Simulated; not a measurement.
Runs of the program on Ti3Al. The structure is cubic, space group Fm-3m (No. 225). Conventional cell: a = 6.464 Å, b = 6.464 Å, c = 6.464 Å, α = 90.00°, β = 90.00°, γ = 90.00°. Ti (site symmetry m-3m) has 8 Ti at 2.80 Å as nearest neighbours. Ti (site symmetry -43m) has 4 Ti at 2.80 Å and 4 Al at 2.80 Å as nearest neighbours. Al (site symmetry m-3m) has 8 Ti at 2.80 Å as nearest neighbours. The cell comes from a database or a generator and needn't be the stable form of this composition.

```csv
task,level,cutoff (eV),basis error allowed,pressure (GPa)
band structure,LDA,217,0.002 eV/atom,-8.6
band structure,r2SCAN,217,0.002 eV/atom,(a)
single point,PBEsol,235,0.001 eV/atom,-4.8
band structure,PBEsol,217,0.002 eV/atom,-4.8
```

Alike in all rows: potentials or basis all-electron LAPW, scalar-relativistic; no spin polarisation; cell as given; k mesh 7 × 7 × 7; smearing fermi-dirac 0.05 eV.

Question: Estimate the missing entries.

Answer: (a) -2.0.

Not every run made on this cell is shown here.

Time and hardware: 4 timed runs behind this (inputs of 4 atoms) took 3.5 to 6.9 s of wall time each, on 2 threads of AMD EPYC 9R45 (Zen 5) or Intel Xeon Platinum 8259CL (Skylake/Cascade Lake). The hosts were shared, and the program was a development build.
